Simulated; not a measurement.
LaGaO3 (started from an entry of an open crystallographic database), relaxed with r2SCAN. Space group R-3c (No. 167), trigonal; a = 5.531 Å, c = 13.351 Å in the conventional setting, 11.79 Å³ an atom. La has 9 O at 2.43–2.76 Å; Ga has 6 O at 1.98 Å; O has 2 Ga at 1.98 Å and 3 La at 2.43–2.76 Å.

```
La Ga O
1.0
     2.76541    1.59661    4.45043
    -2.76541    1.59661    4.45043
     0.00000   -3.19322    4.45043
La Ga O
2 2 6
Cartesian
  0.0000 0.0000 3.3378
  0.0000 0.0000 10.0135
  0.0000 0.0000 0.0000
  0.0000 0.0000 6.6756
  0.3377 1.5966 7.7883
  -1.5516 -0.5058 7.7883
  1.2139 -1.0908 7.7883
  -0.3377 -1.5966 5.5630
  1.5516 0.5058 5.5630
  -1.2139 1.0908 5.5630
```

3 runs of the program on this cell differ in the functional (and in the settings that go with it). Levels are in eV from each run's valence top; v1 is the last filled band, c1 the first empty one.

Run A, mean stress +5.0 GPa (compression positive):
```
point     v5     v3     v1    c1    c2    c3
    Γ  -0.32  -0.21  -0.14  3.71  4.36  4.36
    T  -1.06  -0.60  -0.60  4.65  4.65  4.69
   H₂  -1.24  -0.68  -0.43  4.61  4.61  4.68
    L  -0.82  -0.44  -0.15  4.58  4.58  4.62
```

Run B, mean stress 0.0 GPa (compression positive):
```
point     v5     v3     v1    c1    c2    c3
    Γ  -0.32  -0.20  -0.14  4.44  4.92  4.92
    T  -1.08  -0.61  -0.61  5.33  5.33  5.34
   H₂  -1.26  -0.69  -0.43  5.27  5.27  5.34
    L  -0.84  -0.44  -0.15  5.23  5.23  5.27
```

Run C, mean stress -1.0 GPa (compression positive):
```
point     v5     v3     v1    c1    c2    c3
    Γ  -0.32  -0.18  -0.13  6.21  6.80  6.80
    T  -1.17  -0.63  -0.63  8.11  8.11  8.11
   H₂  -1.35  -0.70  -0.46  8.28  8.28  8.43
    L  -0.89  -0.44  -0.15  7.96  7.96  8.00
```

**Question.** Match the runs to PBE, r2SCAN, PBE0.

**Answer.** A is PBE, B is r2SCAN, C is PBE0. In order of the gap: PBE 3.71, r2SCAN 4.44, PBE0 6.21 eV. The stress vanishes for r2SCAN, which relaxed the cell.

No spin polarisation and no zero-point or thermal motion.

Spin-orbit coupling is left out.

The stress of a hybrid is loosely converged in these runs.

The meshes of the hybrids are coarse, so their gaps aren't converged to the digits shown.

Wall-clock times with 10 atoms in the input: PBE band structure, 8.5 s on 2 threads; r2SCAN single point, 11 s on 2 threads; PBE relaxation, 33 s on 2 threads; r2SCAN relaxation, 56 s on 2 threads; PBE0 single point, 1.7 min on one NVIDIA H100 GPU, with 2 threads. They ran on 2 threads of AMD EPYC 7R13 (Zen 3), plus one NVIDIA H100 GPU for one of the runs. The times give a sense of scale, and aren't a controlled comparison. The hosts were shared, so the times are rough. The program was a development build.
